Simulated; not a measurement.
# LaSbTe (P4/nmm): reference runs

Reference runs on LaSbTe: the cell as given and a disturbed copy.

Everything below comes from runs of the program. Logs are shortened: lines on timing, memory, paths and dates and some standing lists are left out, and cuts for length are marked.

**1. The structure**

Symmetry: P4/nmm, No. 129, tetragonal system. Conventional cell: a = 4.410 Å, b = 4.410 Å, c = 9.740 Å, α = 90.00°, β = 90.00°, γ = 90.00°. Around La (site symmetry 4mm) lie 5 Te at 3.25 to 3.41 Å and 4 Sb at 3.49 Å. Te (site symmetry 4mm) is surrounded by 5 La at 3.25 to 3.41 Å. Sb (site symmetry -4m2) is surrounded by 4 Sb at 3.12 Å and 4 La at 3.49 Å.

The cell is a database's computed one.

**2. Single point, PBEsol**

File input.yaml:

```yaml
crystal:
  lattice:
    - [4.40986852, 0.0, 0.0]
    - [0.0, 4.40986852, 0.0]
    - [0.0, 0.0, 9.73997718]
  atoms:
    - { symbol: La, position: [0.5, 0.0, 0.27767918] }
    - { symbol: La, position: [0.0, 0.5, 0.72232082] }
    - { symbol: Te, position: [0.5, 0.0, 0.62746662] }
    - { symbol: Te, position: [0.0, 0.5, 0.37253338] }
    - { symbol: Sb, position: [0.5, 0.5, 0.0] }
    - { symbol: Sb, position: [0.0, 0.0, 0.0] }
hamiltonian:
  xc: pbesol
  pseudopotentials: { kind: paw }
kpoints:
  mp_grid: { grid: [6, 6, 3] }
scf:
  occupations: { method: fermi_dirac, width: 0.05 }
output:
  forces: true
  stress: true
  eigenvalues: true
  write_density: true
  write_potential: true
  elf: true
  volumetric_format: npy
```

Potentials or basis: built-in PAW.

On the command line:

```console
$ dft run input.yaml --threads 2 --pin off --max-ram 5632MiB --backend cpu --events-out ev --progress --plain --runs-dir out
```

The log of the run:

```text
Warning: RAYON_NUM_THREADS=2 ignored (pool sized by the plan → 2); use --threads N
Engine: dft, aarch64-unknown-linux-gnu
Pseudopotentials: kind: paw
Pseudopotential: La, paw, valence charge 11, recommended cutoff 420 eV (normal), La.paw
Pseudopotential: Te, paw, valence charge 16, recommended cutoff 420 eV (normal), Te.paw
Pseudopotential: Sb, paw, valence charge 15, recommended cutoff 420 eV (normal), Sb.paw
Functional definition: PBEsol
  exchange = pbesol_x
  correlation = pbesol_c
Crystal: 6 atoms, lattice volume = 189.413 Å³
Basis set: ecut = 420 eV, 3729 PW (Γ), exchange–correlation on 60×60×144 points (8 copies of the dense FFT grid, shifted against one another)
Bands: 51, of which v1, the nominal top of the filled ones, is band 42 counted from 1 (41 counted from 0)
Symmetry: 16 space group operations
Space group: P4/nmm (ITA 129), of the structure as read, at distance tolerance 5.7e-5 Å
k-points: 20 of 108
Non-local potential: La, projectors of the file, l = 0: 3, l = 1: 2, l = 2: 2, l = 3: 3
Non-local potential: Te, projectors of the file, l = 0: 2, l = 1: 2, l = 2: 2, l = 3: 2
Non-local potential: Sb, projectors of the file, l = 0: 2, l = 1: 2, l = 2: 2, l = 3: 2
PAW form: soft (Blöchl's): semilocal exchange-correlation on the pseudo side does not see the compensation charge
PAW frozen core: La, regenerated for the run's functional, and the local potential with it (the file was generated under x = pbe(κ = 0.804, μ = 0.2195149727645171), c = pbe(β = 0.06672455060314922))
PAW frozen core: Te, regenerated for the run's functional, and the local potential with it (the file was generated under x = pbe(κ = 0.804, μ = 0.2195149727645171), c = pbe(β = 0.06672455060314922))
PAW frozen core: Sb, regenerated for the run's functional, and the local potential with it (the file was generated under x = pbe(κ = 0.804, μ = 0.2195149727645171), c = pbe(β = 0.06672455060314922))
PAW one-centre angular grid: La, 590 points (default); XC on 64 Gauss nodes
PAW one-centre angular grid: Te, 590 points (default); XC on 64 Gauss nodes
PAW one-centre angular grid: Sb, 590 points (default); XC on 64 Gauss nodes
Initial density: superposition of atomic densities (neutral atoms: chi_scale 0, normalization atom), corrected by the library's trained network
Initial wavefunctions: pseudopotential atomic-orbital guess
Functional: x = pbesol(κ = 0.804, μ = 0.12345679012345678), c = pbesol(β = 0.046)
SCF iter   1: F=—  HF=-38949.492335 eV  |F-HF|=—  |Δ(HF+E_count)|=         —  Δρ=4.09e-3  dr2=8.10e-2  ethr=1.77e-3  ⟨swp⟩=8.1  Hψ=4108  notcnv=0
preconditioner: auto → Kerker (q_TF=auto, 2.383 Å⁻¹)  [metal: Δε(μ)=0.224 eV  Ē_g=9.694 eV  σ=0.050 eV  W_gap=0.49  n_scr=38 (ndim 8)  ℏωp=17.1 eV  f_vac=0.000  D(μ)=0.90/eV (n_scr^D=2)]
SCF iter   2: F=—  HF=-38949.483255 eV  |F-HF|=—  |Δ(HF+E_count)|=   9.08e-3  Δρ=2.51e-3  dr2=4.36e-2  ethr=9.64e-5  ⟨swp⟩=2.8  Hψ=1692  notcnv=0  defer=36
preconditioner: auto → Resta (q_TF=auto, 2.383 Å⁻¹)  ε∞=4.1  [insulator: Δε(μ)=0.237 eV  Ē_g=9.678 eV  σ=0.050 eV  W_gap=0.53  n_scr=38 (ndim 8)  ℏωp=17.1 eV  f_vac=0.000  D(μ)=0.94/eV (n_scr^D=2)  ε∞_Penn≈4.1]
SCF iter   3: F=—  HF=-38949.479204 eV  |F-HF|=—  |Δ(HF+E_count)|=   4.05e-3  Δρ=1.02e-3  dr2=1.85e-3  ethr=5.19e-5  ⟨swp⟩=3.9  Hψ=2021  notcnv=0  defer=36
SCF iter   4: F=—  HF=-38949.478254 eV  |F-HF|=—  |Δ(HF+E_count)|=   9.50e-4  Δρ=3.01e-4  dr2=1.88e-4  ethr=2.21e-6  ⟨swp⟩=2.2  Hψ=1970  notcnv=0  defer=36
SCF iter   5: F=—  HF=-38949.478231 eV  |F-HF|=—  |Δ(HF+E_count)|=   2.28e-5  Δρ=9.64e-5  dr2=3.01e-5  ethr=2.23e-7  ⟨swp⟩=2.0  Hψ=1540  notcnv=0  defer=36
SCF iter   6: F=—  HF=-38949.478215 eV  |F-HF|=—  |Δ(HF+E_count)|=   1.55e-5  Δρ=1.81e-5  dr2=6.67e-7  ethr=3.58e-8  ⟨swp⟩=2.0  Hψ=1480  notcnv=0  defer=36
SCF iter   7: F=-38949.478215 eV  HF=-38949.478215 eV  |F-HF|=9.94e-9  |Δ(HF+E_count)|=   1.10e-7  Δρ=5.94e-6  dr2=6.65e-8  ethr=1.19e-10  ⟨swp⟩=20.6  Hψ=9189  notcnv=0
SCF 1 converged in 7 iterations: F = -38949.478215 eV  dr2 = 6.65e-8
SCF converged after 7 iterations
Free energy (F): -38949.478215 eV
Harris-Foulkes:  -38949.478215 eV  (|F-HF|=9.94e-9)
Internal energy: -38949.471073 eV  (E = F + TS)
E sigma→0 (E₀):  -38949.474644 eV
Entropy (-TS):   -0.007142 eV (-1.190 meV/atom)
Fermi energy:    10.198855 eV
--- Per-component energies (eV) ---
  E_band       = -871.312787
  E_kinetic    = 1158.969049
  E_local      = -6328.033359  (includes V_loc(G=0)·N_el)
  E_nonlocal   = 309.487314
  E_hartree    = 3284.728214
  E_xc         = -798.862382
  E_vxc        = -696.838336  (∫ρ·V_xc dr)
  E_paw        = -28829.680048  (= ΣΔE_a)
  E_vpaw       = -1884.361750  (= ΣTr[D̂ρ^β])
  E_aug_tail   = -0.000374  (compensation charges beyond the density's cutoff)
  E_ewald      = -7747.831849
  E_core_change = 1.752363  (= ΣΔE_core)
  E_smearing   = -0.007142  (= −TS)
  E_closure    = 0.000000  (closes the sum)
  Σ components = -38949.478215   (vs F -38949.478215, Δ=0.00e0)
--- Forces (eV/Å), atoms counted from 1 ---
  atom   1  La     0.00000000     0.00000000    -0.02430033
  atom   2  La     0.00000000     0.00000000     0.02430033
  atom   3  Te     0.00000000     0.00000000     0.00867844
  atom   4  Te     0.00000000     0.00000000    -0.00867844
  atom   5  Sb     0.00000000     0.00000000    -0.00000000
  atom   6  Sb     0.00000000     0.00000000     0.00000000
  max |Σ_I F_I| component: 0.00e0 eV/Å
--- Stress (GPa, compression-positive) ---
       -2.588542       0.000000       0.000000
        0.000000      -2.588542       0.000000
        0.000000       0.000000      -3.034193
  P = ⅓ Tr σ = -2.7371 GPa (-27.371 kbar)
--- Band table (eV; the first three rows and the last of 20) ---
  k-point 0: bands = ["-25.6596", "-25.6576", "-25.6451", "-25.6440", "-25.6437", "-25.6414", "-25.6408", "-25.6408", "-25.6382", "-25.6382", "-22.2915", "-22.2879", "-18.5049", "-18.4334", "-18.3366", "-18.2687", "-18.2687", "-18.2673", "-18.2471", "-18.2243", "-18.2243", "-18.1589", "-6.1663", "-6.0235", "-5.9345", "-5.9345", "-5.9210", "-5.9210", "-1.0187", "-0.1769", "0.0127", "4.2941", "6.8351", "7.1638", "7.4514", "7.4514", "8.5571", "8.5571", "9.5020", "9.7001", "9.7001", "10.2022", "10.4810", "11.8972", "11.9906", "12.2016", "12.2267", "12.2267", "12.2761", "12.2761", "12.3052"]
  k-point 1: bands = ["-25.6596", "-25.6576", "-25.6451", "-25.6440", "-25.6437", "-25.6414", "-25.6408", "-25.6408", "-25.6382", "-25.6382", "-22.2913", "-22.2882", "-18.5049", "-18.4333", "-18.3366", "-18.2687", "-18.2687", "-18.2673", "-18.2471", "-18.2243", "-18.2243", "-18.1589", "-6.1357", "-6.0570", "-5.9323", "-5.9323", "-5.9233", "-5.9233", "-0.8666", "-0.4595", "0.1280", "4.2944", "6.6457", "7.4612", "7.4612", "7.7853", "8.5308", "8.5308", "9.3799", "9.4108", "9.7146", "9.7146", "10.7539", "11.7813", "12.0357", "12.2313", "12.2313", "12.2552", "12.2552", "12.3061", "12.3561"]
  k-point 2: bands = ["-25.6596", "-25.6578", "-25.6448", "-25.6439", "-25.6434", "-25.6414", "-25.6407", "-25.6406", "-25.6385", "-25.6383", "-22.2887", "-22.2856", "-18.4896", "-18.4263", "-18.3425", "-18.2838", "-18.2659", "-18.2657", "-18.2409", "-18.2274", "-18.2273", "-18.1646", "-6.1476", "-6.0212", "-6.0107", "-5.9982", "-5.9241", "-5.9124", "-0.7966", "-0.0646", "0.1189", "3.5534", "6.6685", "7.3236", "7.6894", "7.9894", "8.3532", "8.4199", "8.7213", "9.2592", "9.7871", "10.2264", "11.0916", "11.7657", "12.0020", "12.0029", "12.1085", "12.2840", "12.3113", "12.3158", "12.3346"]
  k-point 19: bands = ["-25.6611", "-25.6611", "-25.6428", "-25.6428", "-25.6414", "-25.6414", "-25.6414", "-25.6414", "-25.6381", "-25.6381", "-22.2671", "-22.2671", "-18.4112", "-18.4112", "-18.3798", "-18.3798", "-18.2736", "-18.2736", "-18.2201", "-18.2201", "-18.1793", "-18.1793", "-6.1245", "-6.1245", "-6.1099", "-6.1099", "-6.0035", "-6.0035", "-0.0415", "-0.0415", "1.6834", "1.6834", "5.5351", "5.5351", "7.0981", "7.0981", "8.4323", "8.4323", "8.7429", "8.7429", "8.8817", "8.8817", "12.1655", "12.1655", "12.1881", "12.1881", "12.3135", "12.3135", "12.3756", "12.3756", "12.4242"]
```

Wall time 11 s (2 threads of Arm Neoverse V2, shared host); peak memory 0.56 GiB.

Results:

* Free energy: -38949.4782 eV
* Pressure: -2.7 GPa
* Largest force: 0.024 eV/Å
* Band gap on the k mesh: none (metal or under the smearing width)

Forces in eV/Å, atoms in the order of the input:
```
La   0.000  0.000 -0.024
La   0.000  0.000  0.024
Te   0.000  0.000  0.009
Te   0.000  0.000 -0.009
Sb   0.000  0.000  0.000
Sb   0.000  0.000  0.000
```

Levels at points of the mesh, in eV from the Fermi level:
| k point | band 38 | band 39 | band 40 | band 41 | band 42 | band 43 | band 44 | band 45 | band 46 | band 47 |
| --- | --- | --- | --- | --- | --- | --- | --- | --- | --- | --- |
| (0.00, 0.00, 0.00) | -1.64 | -0.70 | -0.50 | -0.50 | 0.00 | 0.28 | 1.70 | 1.79 | 2.00 | 2.03 |
| (0.00, -0.50, 0.00) | -1.78 | -0.85 | -0.85 | -0.67 | -0.67 | -0.08 | -0.08 | 1.95 | 1.95 | 2.12 |
| (-0.50, -0.50, 0.00) | -2.03 | -1.47 | -1.47 | -1.32 | -1.32 | 1.93 | 1.93 | 2.10 | 2.10 | 2.14 |

Caveat: the PAW data sets come from PBE, with cores solved anew for the run's functional, which leaves a small shift of forces and pressure.

**3. Single point, PBEsol (atoms moved at random, drawn with an rms of 0.05 Å)**

File input.yaml:

```yaml
crystal:
  lattice:
    - [4.40986852, 0.0, 0.0]
    - [0.0, 4.40986852, 0.0]
    - [0.0, 0.0, 9.73997718]
  atoms:
    - { symbol: La, position: [0.502071, -0.009171, 0.278205] }
    - { symbol: La, position: [-0.002208, 0.487982, 0.721046] }
    - { symbol: Te, position: [0.503558, 0.012147, 0.627873] }
    - { symbol: Te, position: [0.001522, 0.494097, 0.36655] }
    - { symbol: Sb, position: [0.507891, 0.504454, -0.005599] }
    - { symbol: Sb, position: [0.009276, -0.004931, -0.000148] }
hamiltonian:
  xc: pbesol
  pseudopotentials: { kind: paw }
kpoints:
  mp_grid: { grid: [6, 6, 3] }
scf:
  occupations: { method: fermi_dirac, width: 0.05 }
output:
  forces: true
  stress: true
  eigenvalues: true
  write_density: true
  write_potential: true
  elf: true
  volumetric_format: npy
```

Potentials or basis: built-in PAW.

On the command line:

```console
$ dft run input.yaml --threads 2 --pin off --max-ram 5632MiB --backend cpu --events-out ev --progress --plain --runs-dir out
```

Run time: 48 s. Hardware: 2 threads of Arm Neoverse V2, shared host; peak memory 0.69 GiB.

It converged, with:

```
Free energy            : -38949.4414 eV
Pressure               : -2.6 GPa
Largest force          : 0.456 eV/Å
Band gap on the k mesh : none (metal or under the smearing width)
```

Forces in eV/Å, atoms in the order of the input:
```
La   0.020  0.111 -0.188
La   0.142  0.416 -0.006
Te  -0.095 -0.438 -0.086
Te   0.015 -0.019  0.155
Sb  -0.048 -0.049  0.149
Sb  -0.033 -0.021 -0.025
```

Stress tensor (GPa, compression positive):
```
-2.28  0.04  0.03
 0.04 -2.33  0.18
 0.03  0.18 -3.10
```

Levels at points of the mesh, in eV from the Fermi level:
| k point | band 39 | band 40 | band 41 | band 42 | band 43 | band 44 | band 45 | band 46 |
| --- | --- | --- | --- | --- | --- | --- | --- | --- |
| (0.00, 0.00, 0.00) | -0.79 | -0.58 | -0.52 | -0.01 | 0.27 | 1.75 | 1.77 | 1.99 |
| (0.00, -0.50, 0.00) | -0.91 | -0.78 | -0.76 | -0.58 | -0.10 | -0.03 | 1.93 | 1.94 |
| (-0.50, 0.00, 0.00) | -0.84 | -0.80 | -0.68 | -0.63 | -0.08 | -0.06 | 1.94 | 1.94 |
| (-0.50, -0.50, 0.00) | -1.49 | -1.49 | -1.37 | -1.36 | 1.89 | 1.89 | 2.09 | 2.10 |

Caveat: the PAW data sets come from PBE, with cores solved anew for the run's functional, which leaves a small shift of forces and pressure.
